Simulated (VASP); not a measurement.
LiO, 8 atoms in the cell. The structure is hexagonal, space group P6_3/mmc (No. 194). The conventional cell has a = 3.103 Å, b = 3.103 Å, c = 7.570 Å, α = 90.00°, β = 90.00°, γ = 120.00°. Li (site symmetry -3m) is surrounded by 6 O at 2.12 Å. Around Li (site symmetry -6m2) lie 6 O at 1.95 Å. O (site symmetry 3m) is surrounded by 1 O at 1.54 Å. The cell comes from a database or a generator and needn't be the stable form of this composition.

```yaml
Program: VASP 6.6.1
Task: relaxation of cell and atoms
Functional: PBE
Dispersion: D3(BJ)
Potentials_or_basis: VASP PAW PBE potentials, release 64 (Li_sv, O)
Cutoff: 600 eV
k_mesh: 12 × 12 × 4
Occupations: gaussian, width 0.02 eV
Spin: no spin polarisation
Dipole_correction: no
Further_INCAR_settings: ALGO = Fast; EDIFF = 1e-06; IBRION = 2; EDIFFG = -0.01; NSW = 100; ISIF = 3
```

Potentials or basis: VASP PAW PBE potentials, release 64 (Li_sv, O).

The run is started by

```console
$ cat potpaw_PBE.64/Li_sv/POTCAR potpaw_PBE.64/O/POTCAR > POTCAR
$ mpirun -np 1 vasp_std > vasp.out
```

Hardware: 1 thread of Intel(R) Xeon(R) Platinum 8488C (Sapphire Rapids), with other jobs on the host.

**Question.** Estimate the wall time of this run.

**Answer.** Run time: 8.5 min on 1 thread of Intel(R) Xeon(R) Platinum 8488C (Sapphire Rapids) (shared host), peak memory 0.25 GiB. Counts: scf iterations 72, k points 57, ion steps 6.
